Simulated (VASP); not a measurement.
Runs of VASP 6.6.1 on HgS. Symmetry: F-43m, No. 216, cubic system. Conventional cell: a = 5.852 Å, b = 5.852 Å, c = 5.852 Å, α = 90.00°, β = 90.00°, γ = 90.00°. Around Hg (site symmetry -43m) lie 4 S at 2.53 Å. S (site symmetry -43m) has 4 Hg at 2.53 Å as nearest neighbours. Measurements of this composition are mostly on another form, of space group No. 152.

| task | level | spin | cell | k mesh | cutoff (eV) | gap on the mesh (eV) | pressure (GPa) | relaxed volume (Å³/atom) |
| --- | --- | --- | --- | --- | --- | --- | --- | --- |
| relaxation of cell and atoms | BLYP+D3 | off | relaxed | 8 × 8 × 8 | 600 | none | 0.0 | 26.26 |
| band structure | rSCAN | off | as given | 8 × 8 × 8 | 520 | - | 2.8 | - |
| band structure | r2SCAN | SOC, no magnetisation | as given | 6 × 6 × 6 | 520 | - | 2.4 | - |
| band structure | SCAN | off | as given | 8 × 8 × 8 | 520 | - | (b) | - |
| relaxation of cell and atoms | BLYP+D3(BJ) | off | relaxed | 8 × 8 × 8 | 600 | none | 0.0 | (a) |

Alike in all rows: potentials or basis VASP PAW PBE potentials, release 64 (Hg, S); smearing fermi-dirac 0.05 eV.

Task: Estimate the missing entries.

Result: (a) 26.60; (b) 1.7.

Caveats: the PAW data sets were made with another functional, which shifts forces and pressure a little; pairwise dispersion overbinds metals, which lowers pressure and volume (some runs); spin-orbit coupling is left out, which moves the levels of the heavy elements (some runs).

A k mesh can miss the band edges, and rows without SOC leave out spin-orbit coupling on Hg.

A gap of «none» marks a metal or a gap under the smearing width.

Runs at the PBE level aren't shown here.

Wall-clock times with 2 atoms in the input: BLYP+D3 cell relaxation, 2.5 min; rSCAN band structure, 2.6 min; BLYP+D3(BJ) cell relaxation, 2.7 min; SCAN band structure, 3.2 min; r2SCAN band structure with spin-orbit coupling, 21 min. They ran on one MPI rank of AMD EPYC 7R43 (Zen 3) or AMD EPYC 9R45 (Zen 5). Launch command of the longest: `mpirun -np 1 vasp_ncl > vasp.out`. Each time covers all that its run computed. The hosts were shared, so the times are rough.
